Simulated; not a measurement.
Method: DFT PBE, scalar-relativistic, plane waves, PAW.

Settings: cutoff 420 eV, Γ-centred mesh 12×12×12 on the computed 4-atom cell, Gaussian smearing of 0.10 eV; no spin polarisation.

Structure with the computed forces (eV/Å) in the last three columns:

```xyz
4
Lattice="-2.1346 2.1346 4.2092 1.8634 -1.8634 3.9218 2.1978 1.9266 -4.0655" Properties=species:S:1:pos:R:3:forces:R:3 pbc="T T T" pressure_GPa=0.37
Mg    0.0551   -0.0551    0.0065   -0.2390    0.2390   -0.4030
Zn   -0.0714    0.0714    4.0972   -0.1410    0.1410   -0.1850
Zn    1.8626    0.1185    1.9418    0.4080    0.0270    0.2940
Zn   -0.0553    2.1986    2.0855   -0.0270   -0.4080    0.2940
```

Stress tensor (GPa, compression positive):

```
 0.19 -0.60  1.60
-0.60  0.19 -1.60
 1.60 -1.60  0.74
```

The PBE single point behind this (4 atoms in its input) took 79 s of wall time on one thread (processor not recorded). The program was a development build.
